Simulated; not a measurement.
## Straining TiZn

Computed with DFT PBE, scalar-relativistic, plane waves, PAW. (420 eV cutoff, 14×14×14 k-mesh, Gaussian smearing of 0.10 eV, no spin polarisation)

Reference structure (relaxed):

```xyz
2
Lattice="3.1454 0.0000 0.0000 0.0000 3.1454 0.0000 0.0000 0.0000 3.1454" Properties=species:S:1:pos:R:3 pbc="T T T"
Ti    1.5727    1.5727    1.5727
Zn    0.0000    0.0000    0.0000
```

Deformation: uniaxial strain along a, with the lengths of b and c and the atoms relaxed and the angles held, all within the symmetry that the strain leaves. Energies are extrapolated to zero smearing. Stress is positive in compression, on the Cartesian axes of the cell above.

| strain (%) | ΔE (meV/atom) | a (Å) | b (Å) | c (Å) | σxx (GPa) | σyy (GPa) | σzz (GPa) |
| --- | --- | --- | --- | --- | --- | --- | --- |
| -4.5 | 6.2 | 3.004 | 3.208 | 3.208 | 2.62 | -0.01 | -0.01 |
| -3.0 | 2.6 | 3.051 | 3.186 | 3.186 | 1.74 | -0.01 | -0.01 |
| -1.5 | 0.6 | 3.098 | 3.165 | 3.165 | 0.81 | 0.00 | 0.00 |
| +0.0 | 0.0 | 3.145 | 3.145 | 3.145 | -0.02 | -0.02 | -0.02 |
| +1.5 | 0.5 | 3.193 | 3.125 | 3.125 | -0.69 | 0.00 | 0.00 |
| +3.0 | 2.0 | 3.240 | 3.105 | 3.105 | -1.24 | 0.00 | 0.00 |
| +4.5 | 4.2 | 3.287 | 3.085 | 3.085 | -1.56 | -0.01 | -0.01 |

Wall-clock times with 2 atoms in the input, where recorded: PBE single point, 3.5 s; PBE cell relaxation (6 runs), 38 to 43 s each. They ran on one thread (processor not recorded). Launch command: `dft run input.yaml --threads 1 --pin off --max-ram 1331MiB --backend cpu --events-out ev --progress --plain --runs-dir out`. This isn't a like-for-like benchmark. The program was a development build.
